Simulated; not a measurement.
# TaSe2 under changes of volume

One of the cells (23.469 Å³/atom); the others are scaled copies at fixed shape and fractional positions:

```
Ta Se
1.0
     3.50985    0.00000    0.00000
    -1.75492    3.03962    0.00000
     0.00000    0.00000    6.59960
Ta Se
1 2
Direct
  0.00000 0.00000 0.00000
  0.33333 0.66667 0.24661
  0.66667 0.33333 0.75339
```

The cell is a database's computed one.

* Program: an electronic-structure code
* Functional: BLYP
* Dispersion: D3(BJ)
* Potentials or basis: built-in PAW
* Cutoff: 420 eV (not typed: the program's choice for these potentials)
* k mesh: 9 × 9 × 4
* Occupations: fermi-dirac, width 0.05 eV
* Spin: no spin polarisation

```csv
volume (Å³/atom),energy over the lowest point (meV/atom),pressure (GPa),largest force (eV/Å)
22.061,?,?,?
22.531,8.83,3.8,1.205
23.000,1.16,1.5,0.871
23.469,0.00,-0.6,0.561
23.939,4.70,-2.5,0.274
24.408,14.68,-4.2,0.007
24.878,29.40,-5.8,0.241
```

Q: What does the run at 22.061 Å³/atom give?

A: Energy over the lowest point 23.72 meV/atom; pressure 6.4 GPa; largest force 1.565 eV/Å.

Worked out: A Birch-Murnaghan fit of order 3 (a polynomial in V^(-2/3)) to the other rows has its minimum at 23.32 Å³/atom with B0 = V·E''(V) = 103 GPa and B' = 4.3 at fixed shape and positions, which overstates the stiffness. It gives 23.80 meV/atom at 22.061 Å³/atom, against the run's 23.72, and -dE/dV = 6.4 GPa, against 6.4.

Energies are extrapolated to zero smearing.

Caveats: the PAW data sets come from PBE, with cores solved anew for the run's functional, which leaves a small shift of forces and pressure; forces of over 1 eV/Å show positions far from the minimum, so gaps and moduli don't describe the material at rest (some runs).

Run times: 7 timed runs behind this (BLYP+D3(BJ) single point; inputs of 3 atoms) took 2.5 to 3.6 s of wall time each (median 3.2 s), on 2 threads of Arm Neoverse V1. Launch command: `dft run input.yaml --threads 2 --pin off --max-ram 5120MiB --backend cpu --events-out ev --progress --plain --runs-dir out`. The hosts were shared, so the times are rough. The program was a development build.
